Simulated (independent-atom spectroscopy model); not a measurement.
## Photoelectron survey of K₂OsBr₆

Material: K₂OsBr₆, density 4.546 g/cm³ (from a cell in the Crystallography Open Database). Simulated survey. Each area is atoms × Dirac-Hartree-Slater cross section × dipole angular factor (unpolarised light) × TPP-2M mean free path, with flat transmission and tabulated elemental binding energies, so there are no chemical shifts. The TPP-2M gap parameter is set to 0, which shortens the paths if the solid is an insulator. Listed are full shells bound by more than 14 eV, with kinetic energy above 150 eV and area above 1 % of the strongest (a doublet is listed only if both partners pass the cuts on binding and kinetic energy, and then whole if its stronger partner passes 1 %); Auger lines and the 2s levels of N, O and F are left out, and shallow levels are bands in real solids.

Conditions: photon energy 1486.7 eV, 45° between source and analyser.

```tsv
binding energy (eV)	assignment	relative intensity
18.3	K 3p	4.2
27.0	Br 4s	5.7
34.8	K 3s	2.9
44.5	Os 5p3/2	5.1
50.7	Os 4f7/2	40.5
53.4	Os 4f5/2	31.8
58.0	Os 5p1/2	2.2
69.0	Br 3d5/2	58.0
70.0	Br 3d3/2	39.8
84.0	Os 5s	2.1
182.0	Br 3p3/2	100.0
189.0	Br 3p1/2	51.8
257.0	Br 3s	42.0
278.5	Os 4d5/2	52.3
293.1	Os 4d3/2	36.1
294.6	K 2p3/2	25.6
297.3	K 2p1/2	13.1
378.6	K 2s	19.3
470.7	Os 4p3/2	23.4
549.1	Os 4p1/2	8.5
658.2	Os 4s	6.5
```

Q: How do the shares of the listed intensity compare with the atomic fractions?

A: Br: 52.1 % of the intensity, 66.7 % of the atoms; Os: 36.5 % of the intensity, 11.1 % of the atoms; K: 11.4 % of the intensity, 22.2 % of the atoms. Subshell cross sections and mean free paths differ from peak to peak.
